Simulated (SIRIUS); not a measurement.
Write the native input for SIRIUS 7.10.0 that does the following.

* Task: single point
* Functional: revPBE
* Potentials or basis: PseudoDojo 0.4.1 PBE standard (scalar relativistic)
* Cutoff: 1152 eV
* Density cutoff: 4606 eV
* k mesh: 7 × 7 × 5
* Occupations: fermi-dirac, width 0.05 eV
* Spin: no spin polarisation
* Libxc names: ["XC_GGA_X_PBE_R", "XC_GGA_C_PBE"]
* Energy tol: 1e-08 Ha
* Density tol: 1e-06
* Mixer: anderson
* Mixing beta: 0.7
* Max scf: 100
* Radial cutoff for the potentials' integrals: 6.5 bohr

Crystal: TiSi.

```
CELL_PARAMETERS angstrom
1.81618 -2.11762 0.00000
1.81618 2.11762 0.00000
0.00000 0.00000 3.80393
ATOMIC_POSITIONS crystal
Ti 0.50000 0.50000 0.00000
Si 0.00000 0.00000 0.50000
```

The cell comes from a database or a generator and needn't be the stable form of this composition.

The input as run:

sirius.json

```json
{
  "control": {
    "processing_unit": "cpu",
    "verbosity": 2,
    "num_bands_to_print": 15,
    "print_forces": true,
    "print_stress": true
  },
  "parameters": {
    "electronic_structure_method": "pseudopotential",
    "xc_functionals": ["XC_GGA_X_PBE_R", "XC_GGA_C_PBE"],
    "gk_cutoff": 9.2,
    "pw_cutoff": 18.4,
    "ngridk": [7, 7, 5],
    "shiftk": [0, 0, 0],
    "smearing": "fermi_dirac",
    "smearing_width": 0.0018374661,
    "num_bands": 15,
    "num_mag_dims": 0,
    "num_dft_iter": 100,
    "energy_tol": 1e-08,
    "density_tol": 1e-06
  },
  "iterative_solver": {
    "type": "davidson",
    "min_tolerance": 1e-09,
    "tolerance_scale": [0.1, 0.25]
  },
  "mixer": {
    "type": "anderson",
    "beta": 0.7,
    "max_history": 8
  },
  "settings": {
    "tol_ne": 1e-10,
    "pseudo_grid_cutoff": 6.5
  },
  "unit_cell": {
    "lattice_vectors": [
      [3.432079013571, -4.001729394935, 0.0],
      [3.432079013571, 4.001729394935, 0.0],
      [0.0, 0.0, 7.188393456152]
    ],
    "atom_coordinate_units": "lattice",
    "atom_types": ["Ti", "Si"],
    "atom_files": {
      "Si": "Si.json",
      "Ti": "Ti.json"
    },
    "atoms": {
      "Ti": [
        [0.5, 0.5, 0.0]
      ],
      "Si": [
        [0.0, 0.0, 0.5]
      ]
    }
  }
}
```

Potentials or basis: PseudoDojo 0.4.1 PBE standard (scalar relativistic).

Run with:

```sh
$ upf_to_json Si.upf
$ upf_to_json Ti.upf
$ OMP_NUM_THREADS=1 sirius.scf --input=sirius.json --output=out.json --task=0
```

Results of the run:

```json
{"Pressure": "1.5 GPa", "Band gap on the k mesh": "none (metal or under the smearing width)"}
```

Caveat: the potentials were made for another functional, which shifts forces and pressure.

Run time: 30 s on 1 thread of Arm Neoverse V2 (shared host), peak memory 0.42 GiB.
